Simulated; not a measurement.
Clean, relaxed (110) surface of ScAl, space group Pm-3m (No. 221) (top face towards +c; atoms held fixed, by place in the list: 1, 2, 3, 4):

```xyz
8
Lattice="3.3791 0.0000 0.0000 0.0000 4.7788 0.0000 0.0000 0.0000 24.1682" Properties=species:S:1:pos:R:3 pbc="T T T"
Sc    1.6895    0.0000    8.5000
Al    0.0000    2.3894    8.5000
Sc    1.6895    2.3894   10.8894
Al    0.0000    0.0000   10.8894
Sc    1.6895    0.0000   13.2286
Al    0.0000    2.3894   13.3856
Sc    1.6895    2.3894   15.7953
Al    0.0000    0.0000   15.6357
```

Method: DFT PBE, scalar-relativistic, plane waves, PAW. Settings: cutoff 420 eV, Γ-centred mesh 9×6×1 on the computed 8-atom cell, Gaussian smearing of 0.10 eV; no spin polarisation. A dipole correction removes the field between periodic images along c.

N$_{2}$ is put at the hollow (Al-Sc-Al) at (0.50, 0.83) site, one adsorbate per 16.1 Å², and relaxed. The adsorption energy is E(slab + adsorbate) − E(slab) − E(free adsorbate, spin-polarised where open-shell). Heights count from the highest slab atom after relaxation. Bonded neighbours lie within 1.25 times the sum of covalent radii (1.35 for H) and, on that scale, within 12 % of the closest. With the adsorbate the cell is lengthened along c to keep the vacuum.

Problem. How strongly does it bind, and where does its anchoring atom end?

Solution. -0.47 eV; at (0.50, 0.57), 1 bonded neighbour (Sc).

Problem. How high does its anchoring atom sit over the highest slab atom, and what is the shortest contact with the surface?

Solution. 2.27 Å; N–Sc 2.28 Å.

Problem. The clean face has a work function of 3.79 eV. How does the adsorbate change it?

Solution. By +0.77 eV.

Problem. Does the adsorbate stay in one piece?

Solution. Yes.

Each end is the local minimum or symmetric point that its start leads to. The slab is only 7.2 Å thick, so the energies aren't converged with thickness.

Wall time of the runs, where recorded: PBE cell relaxation (2 atoms), 4.8 s on 2 threads; PBE relaxation (5 runs, 2 to 10 atoms), 28 s to 12 min each on one thread. They ran on various AMD EPYC, Arm Neoverse and Intel Xeon processors (where recorded). Launch command of the longest: `dft run input.yaml --threads 1 --pin off --max-ram 2560MiB --backend cpu --events-out ev --progress --plain --runs-dir out`. The times give a sense of scale, and aren't a controlled comparison. Some hosts were shared, so the times are rough. The program was a development build.
